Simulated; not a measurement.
TiBr2:

```xyz
3
Lattice="3.6290 0.0000 0.0000 -1.8145 3.1428 0.0000 0.0000 0.0000 6.4920" Properties=species:S:1:pos:R:3 pbc="T T T"
Br    1.8145    1.0476    4.8690
Br    0.0000    2.0952    1.6230
Ti    0.0000    0.0000    0.0000
```

Base run:

* Program: an electronic-structure code
* Functional: PBEsol
* Potentials or basis: all-electron LAPW, scalar-relativistic
* Cutoff: 222 eV
* Density cutoff: 886 eV
* Basis error allowed: 0.002 eV/atom
* k mesh: 8 × 8 × 4
* Occupations: fermi-dirac, width 0.05 eV
* Spin: no spin polarisation

Its results: pressure -4.1 GPa; largest force 0.335 eV/Å.

Task: After a change of settings the same cell gave: pressure -6.2 GPa; largest force 0.496 eV/Å. Which change was it?
A. basis error allowed from 0.002 eV/atom to 0.001 eV/atom
B. functional from PBEsol to r2SCAN
C. functional from PBEsol to LDA

Result: C.

LDA binds more tightly than PBEsol, so the same cell stands under less pressure.

Caveats: the cell's inner coordinates are idealised or old, which leaves forces on the atoms; this functional lacks dispersion, which binds the layers, so the pressure and a relaxed spacing across them are unreliable (some runs).

Not every run made on this cell is shown here.

Wall times with 3 atoms in the input: PBEsol single point, 10 s; LDA band structure, 26 s; r2SCAN band structure, 28 s; PBEsol band structure, 29 s. They ran on 2 threads of Arm Neoverse V2 or Intel Xeon at 2.5 GHz (Skylake/Cascade Lake). Each time covers all that its run computed. The hosts were shared with other jobs. The program was a development build.
